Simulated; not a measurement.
## TaRu: the effect of functional

The system is TaRu.

```
Ta Ru
1.0
     3.14393    0.00000    0.00000
     0.00000    3.14393    0.00000
     0.00000    0.00000    3.14393
Ta Ru
1 1
Direct
  0.50000 0.50000 0.50000
  0.00000 0.00000 0.00000
```

The cell isn't the ideal one: volume scaled by 0.96.

Alike in all runs:

```yaml
Program: an electronic-structure code
Task: single point
Potentials_or_basis: all-electron LAPW, scalar-relativistic
Basis_error_allowed: 0.001 eV/atom
k_mesh: 8 × 8 × 8
Occupations: fermi-dirac, width 0.05 eV
Spin: no spin polarisation
```

| functional | cutoff | pressure (GPa) |
| --- | --- | --- |
| LDA | 279 eV (chosen from the basis error) | -6.1 |
| PBEsol | 280 eV (chosen from the basis error) | -0.6 |
| r2SCAN | 280 eV (chosen from the basis error) | ? |

**Question.** What does the run with functional r2SCAN give?

**Answer.** Pressure 3.2 GPa.

Time and hardware: 3 timed runs behind this (inputs of 2 atoms) took 23 to 28 s of wall time each, on one thread of Intel Xeon at 2.7 GHz. The hosts were shared with other jobs. The program was a development build.
